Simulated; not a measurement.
Crystal: TiNi.

```xyz
2
Lattice="2.9881 0.0000 0.0000 0.0000 2.9881 0.0000 0.0000 0.0000 2.9881" Properties=species:S:1:pos:R:3 pbc="T T T"
Ni    0.0000    0.0000    0.0000
Ti    1.4940    1.4940    1.4940
```

The cell comes from a database or a generator and needn't be the stable form of this composition.

| Quantity | Value |
| --- | --- |
| Program | unnamed code |
| Task | relaxation of cell and atoms |
| Functional | revPBE |
| Potentials or basis | built-in PAW |
| Cutoff | 420 eV (not typed: the program's choice for these potentials) |
| k mesh | 9 × 9 × 9 |
| Occupations | fermi-dirac, width 0.05 eV |
| Spin | collinear spin, ferromagnetic start |
| Starting moments | [1.0, 1.0] μB |

At the start: volume 13.34 Å³/atom.

Task: Where does the relaxation end?

Result: It ends after 4 steps and the volume is 13.91 Å³/atom (+4.3 %); space group Pm-3m (No. 221, to 0.05 Å); moment 0.00 μB per cell.

The path:
| step | energy change (eV) | largest force (eV/Å) | volume (Å³) |
| --- | --- | --- | --- |
| 1 | 0.0000 | 0.0000 | 26.68 |
| 2 | -0.0235 | 0.0000 | 27.77 |
| 3 | -0.0235 | 0.0000 | 27.82 |
| 4 | -0.0238 | 0.0000 | 27.82 |

Final structure:
```cif
data_structure
_symmetry_space_group_name_H-M 'P 1'
_symmetry_Int_Tables_number 1
_cell_length_a 3.0301
_cell_length_b 3.0301
_cell_length_c 3.0301
_cell_angle_alpha 90.000
_cell_angle_beta 90.000
_cell_angle_gamma 90.000
_cell_volume 27.82
loop_
_atom_site_label
_atom_site_type_symbol
_atom_site_fract_x
_atom_site_fract_y
_atom_site_fract_z
_atom_site_occupancy
Ni1 Ni 0.00000 0.00000 0.00000 1
Ti1 Ti 0.50000 0.50000 0.50000 1
```

Caveat: the plane-wave basis is chosen anew once the cell has moved, so the energies of steps on either side of that aren't comparable; the PAW data sets come from PBE, with cores solved anew for the run's functional, which leaves a small shift of forces and pressure; the starting moments weren't kept.

Cost: the revPBE cell relaxation behind this (2 atoms in its input) took 9.4 s on 2 threads of Arm Neoverse V1, with a peak memory of 0.34 GiB. Launch command: `dft run input.yaml --threads 2 --pin off --max-ram 5632MiB --backend cpu --events-out ev --progress --plain --runs-dir out`. The host was shared with other jobs. The program was a development build.
